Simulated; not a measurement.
Input file:

```yaml
crystal:
  lattice:
    - [4.2976524075, 0.0, 0.0]
    - [-2.1488262038, 3.7218761616, 0.0]
    - [0.0, 0.0, 7.0078730001]
  atoms:
    - { symbol: Cd, position: [0.0, 0.0, 0.490227] }
    - { symbol: Cd, position: [0.33333333, 0.66666667, 0.0160653492] }
    - { symbol: Se, position: [0.33333333, 0.66666667, 0.625746] }
    - { symbol: S, position: [0.0, 0.0, 0.122382] }
basis:
  ecutwfc: 420
kpoints:
  mp_grid: { grid: [9, 9, 6] }
hamiltonian:
  xc: pbesol
scf:
  occupations: { method: gaussian, width: 0.05 }
output:
  forces: true
  stress: true
  eigenvalues: true
```

It can be run as
```bash
dft run input.yaml --threads 1 --pin off --backend cpu --events-out ev --progress --plain --runs-dir out  # memory cap (--max-ram) not shown
```

Level of theory: DFT PBEsol, scalar-relativistic, plane waves, PAW.

Part of what the program printed, abridged:

```
Pseudopotentials: kind: paw
Pseudopotential: Cd, paw, valence charge 20, recommended cutoff 420 eV (normal)
Pseudopotential: Se, paw, valence charge 16, recommended cutoff 420 eV (normal)
Pseudopotential: S, paw, valence charge 6, recommended cutoff 420 eV (normal)
Functional definition: PBEsol
Crystal: 4 atoms, lattice volume = 112.093 Å³
Basis set: ecut = 420 eV, 2189 PW (Γ), exchange–correlation on 60×60×96 points (8 copies of the dense FFT grid, shifted against one another)
Bands: 38, of which v1, the nominal top of the filled ones, is band 31 counted from 1 (30 counted from 0)
Symmetry: 6 space group operations
Space group: P3m1 (ITA 156), of the structure as read, at distance tolerance 4.8e-5 Å
k-points: 62 of 486 (time reversal used)
Initial density: superposition of atomic densities (neutral atoms: chi_scale 0, normalization atom), corrected by the library's trained network
Initial wavefunctions: pseudopotential atomic-orbital guess
Functional: x = pbesol(κ = 0.804, μ = 0.12345679), c = pbesol(β = 0.046)
SCF iter   1: F=—  HF=-22679.546178 eV  |F-HF|=—  |Δ(HF+E_count)|=         —  Δρ=4.76e-3  dr2=3.43e-2  ethr=1.77e-3  ⟨swp⟩=6.5  Hψ=9083  notcnv=0  defer=12
SCF iter   2: F=—  HF=-22679.537371 eV  |F-HF|=—  |Δ(HF+E_count)|=   8.81e-3  Δρ=1.77e-3  dr2=5.64e-3  ethr=5.53e-5  ⟨swp⟩=3.0  Hψ=4501  notcnv=0  defer=103
SCF iter   3: F=—  HF=-22679.536131 eV  |F-HF|=—  |Δ(HF+E_count)|=   1.24e-3  Δρ=4.98e-4  dr2=3.89e-4  ethr=9.10e-6  ⟨swp⟩=2.0  Hψ=3174  notcnv=0  defer=46
automatic band count: iteration 3 solves 37 bands in place of 38: the levels show a gap, and the empty bands left out lie too high to hold charge; the band table lists the bands solved (type scf.n_extra_bands for more)
SCF iter   4: F=—  HF=-22679.536229 eV  |F-HF|=—  |Δ(HF+E_count)|=   9.82e-5  Δρ=1.97e-4  dr2=6.61e-5  ethr=6.28e-7  ⟨swp⟩=2.0  Hψ=3156  notcnv=0  defer=46
SCF iter   5: F=—  HF=-22679.536303 eV  |F-HF|=—  |Δ(HF+E_count)|=   7.45e-5  Δρ=6.68e-5  dr2=9.08e-6  ethr=1.07e-7  ⟨swp⟩=2.0  Hψ=3643  notcnv=0  defer=46
SCF iter   6: F=—  HF=-22679.536318 eV  |F-HF|=—  |Δ(HF+E_count)|=   1.45e-5  Δρ=2.92e-5  dr2=1.21e-6  ethr=1.46e-8  ⟨swp⟩=2.0  Hψ=3643  notcnv=0  defer=46
SCF iter   7: F=—  HF=-22679.536320 eV  |F-HF|=—  |Δ(HF+E_count)|=   1.63e-6  Δρ=1.22e-5  dr2=1.74e-7  ethr=1.96e-9  ⟨swp⟩=2.0  Hψ=3829  notcnv=0  defer=46
SCF iter   8: F=-22679.536320 eV  HF=-22679.536320 eV  |F-HF|=3.82e-8  |Δ(HF+E_count)|=   3.28e-7  Δρ=3.03e-6  dr2=1.44e-8  ethr=1.61e-10  ⟨swp⟩=7.3  Hψ=9460  notcnv=0
SCF 1 converged in 8 iterations: F = -22679.536320 eV  dr2 = 1.44e-8
SCF converged after 8 iterations
Free energy (F): -22679.536320 eV
Harris-Foulkes:  -22679.536320 eV  (|F-HF|=3.82e-8)
Internal energy: -22679.536320 eV  (E = F + TS)
E sigma→0 (E₀):  -22679.536320 eV
Fermi energy:    6.685730 eV
--- Per-component energies (eV) ---
  E_band       = -1444.166804
  E_kinetic    = 1232.026705
  E_local      = -10798.913978  (includes V_loc(G=0)·N_el)
  E_nonlocal   = -490.337743
  E_hartree    = 5052.736728
  E_xc         = -548.201266
  E_vxc        = -624.659830  (∫ρ·V_xc dr)
  E_paw        = -10480.556307  (= ΣΔE_a)
  E_vpaw       = -867.758627  (= ΣTr[D̂ρ^β])
  E_aug_tail   = -0.000597  (compensation charges beyond the density's cutoff)
  E_ewald      = -6648.044182
  E_core_change = 1.754319  (= ΣΔE_core)
  E_smearing   =  0.000000  (= −TS)
--- Forces (eV/Å), atoms counted from 1 ---
  atom   1  Cd     0.00000000     0.00000000     0.02998851
  atom   2  Cd     0.00000000     0.00000000    -0.16787620
  atom   3  Se     0.00000000     0.00000000     0.09339430
  atom   4  S      0.00000000     0.00000000     0.04446848
--- Stress (GPa, compression-positive) ---
       -2.821460       0.000000       0.000000
        0.000000      -2.821460       0.000000
        0.000000       0.000000      -3.208526
  P = ⅓ Tr σ = -2.9505 GPa (-29.505 kbar)
--- Band table (eV; the first three rows and the last of 62) ---
  k-point 0: bands = ["-95.0399", "-94.8858", "-56.1487", "-56.1355", "-56.1355", "-55.9887", "-55.9887", "-55.9783", "-40.0919", "-40.0890", "-40.0890", "-40.0827", "-40.0827", "-5.8815", "-5.5211", "-1.3925", "-1.3925", "-1.3169", "-1.1995", "-1.1995", "-1.0456", "-1.0456", "-0.8914", "-0.8914", "-0.6679", "2.2249", "5.4883", "5.4883", "6.2378", "6.4226", "6.4226", "6.9456", "8.6199", "12.3553", "12.3553", "12.6679", "13.4360"]
  k-point 1: bands = ["-95.0399", "-94.8858", "-56.1487", "-56.1355", "-56.1355", "-55.9887", "-55.9887", "-55.9783", "-40.0919", "-40.0890", "-40.0890", "-40.0827", "-40.0827", "-5.8571", "-5.5445", "-1.3920", "-1.3920", "-1.3007", "-1.2029", "-1.2029", "-1.0418", "-1.0418", "-0.8925", "-0.8925", "-0.7562", "2.4537", "5.5169", "5.5169", "5.6038", "6.3877", "6.3877", "7.5372", "8.6657", "12.3827", "12.3847", "12.3847", "13.3099"]
  k-point 2: bands = ["-95.0399", "-94.8858", "-56.1487", "-56.1355", "-56.1355", "-55.9887", "-55.9887", "-55.9783", "-40.0919", "-40.0890", "-40.0890", "-40.0827", "-40.0827", "-5.7908", "-5.6091", "-1.3911", "-1.3911", "-1.2478", "-1.2097", "-1.2097", "-1.0343", "-1.0343", "-0.9370", "-0.8949", "-0.8949", "3.0386", "4.7204", "5.5821", "5.5821", "6.3102", "6.3102", "8.2092", "8.7793", "11.9616", "12.4843", "12.4843", "12.7276"]
  k-point 61: bands = ["-95.0399", "-94.8858", "-56.1487", "-56.1357", "-56.1357", "-55.9889", "-55.9888", "-55.9782", "-40.0919", "-40.0890", "-40.0890", "-40.0827", "-40.0827", "-5.4475", "-5.4126", "-1.2379", "-1.2128", "-1.1772", "-1.0994", "-1.0625", "-1.0213", "-0.9447", "-0.9200", "-0.5600", "-0.5355", "2.3287", "2.5497", "3.8168", "4.2532", "5.1443", "5.4442", "10.1098", "10.2162", "11.9144", "11.9235", "12.3693", "12.8984"]
```

Self-consistency was reached.

Cost: the PBEsol single point behind this (4 atoms in its input) needed 21 s (wall time) on one thread (processor not recorded). The program was a development build.
